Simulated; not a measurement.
**AlGaAs2: the gap against volume**

AlGaAs2, R3m, a = 4.057 Å, c = 19.872 Å. The structure is a Materials Project entry; whether it is the stable form wasn't checked. The program: PBE, PAW, 420 eV, Γ-centred 12×12×12 mesh on 4 atoms, Gaussian smearing 0.02 eV; no spin polarisation. Shape and atoms are relaxed at each volume; x = ln(V/V0) with V0 = 23.607 Å³/atom. The gap is read at the mesh points alone.

```
      x gap y (eV)
-0.0619       1.050
-0.0305       0.866
 0.0000       0.683
 0.0296           ?
 0.0583       0.332
```

Problem. Fit a straight line to the other rows, give the volume deformation potential of the gap and its pressure coefficient, and predict the missing gap. B0 = 64.0 GPa.

Solution. Means x = -0.008525, y = 0.73275; Σ(Δx)² = 0.007870, ΣΔxΔy = -0.04707; the slope is their ratio. y = 0.6818 − 5.980 x. The slope is the deformation potential a = dE_g/d ln V = -5.98 eV, and dE_g/dP = −a/B0 = 93.4 meV/GPa. At x = 0.0296 the fit asked for gives 0.505 eV. The run gave 0.504 eV, so the fit is 0.001 eV too high, within the rms miss on the fitted rows (0.002 eV).

Spin-orbit coupling is left out; it would lift a valence top of As p states by 0.1 to 0.15 eV. Semilocal functionals give gaps under the measured ones; changes of the gap mostly carry over better.

Wall times with 4 atoms in the input, where recorded: PBE cell relaxation, 58 s on 4 threads of Arm Neoverse V2; PBE fixed-volume relaxation (4 runs), 93 s to 2.3 min each on one thread of Intel Xeon Platinum 8259CL (Skylake/Cascade Lake). The times give a sense of scale, and aren't a controlled comparison. The hosts were shared, so the times are rough. The program was a development build.
